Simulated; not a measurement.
**AlGaN$_{2}$ (P3m1), a sublattice moved along a line**

The calculation used an electronic-structure code, DFT r2SCAN, scalar-relativistic, plane waves, PAW. Cutoff 500 eV, Γ-centred 12×12×6 k-points, Gaussian smearing of 0.05 eV. No spin polarisation. Energies are free energies at this smearing, counted from the undisturbed cell; pressure is positive in compression.

Zero of the scan (as given, not relaxed at this level; it stands at -0.4 GPa, and it needn't be the usual structure):

```yaml
crystal:
  lattice:
    - [3.14528, 0.00000, 0.00000]
    - [-1.57264, 2.72389, 0.00000]
    - [0.00000, 0.00000, 5.09689]
  atoms:
    - { symbol: Al, position: [0.00000, 0.00000, 0.99926] }
    - { symbol: Ga, position: [0.66667, 0.33333, 0.49717] }
    - { symbol: N, position: [0.66667, 0.33333, 0.11180] }
    - { symbol: N, position: [0.00000, 0.00000, 0.62816] }
```

Every Al atom is moved by x along the Cartesian unit vector (0.577, 0.577, 0.577); the cell and all other atoms stay fixed.

Problem. Over the sampled range (-0.5000 to 0.5000), is the undisturbed cell the lowest point?

Solution. Yes, every other sampled point lies higher.

Problem. Which end lies higher in energy, -0.5000 or +0.5000?

Solution. +0.5000: 3525.8 against 1636.4.

Problem. Does the gap on the k-mesh survive along the scan?

Solution. It is 3.37 eV in the undisturbed cell and stays between 1.47 and 3.37 eV.

The scan:

```tsv
x (Å)	ΔE (meV/cell)
-0.5000	1636.4
-0.2500	469.3
0.0000	0.0
0.1250	149.3
0.3750	1710.9
0.5000	3525.8
```

Cost: 6 of the runs behind this (r2SCAN single point; inputs of 4 atoms) needed 22 s to 2 min of wall time each (median 1.8 min), on one thread of Arm Neoverse V2 or Intel Xeon at 2.5 GHz (Skylake/Cascade Lake). Launch command: `dft run input.yaml --threads 1 --pin off --max-ram 2560MiB --backend cpu --events-out ev --progress --plain --runs-dir out`. The hosts were shared with other jobs. The program was a development build.
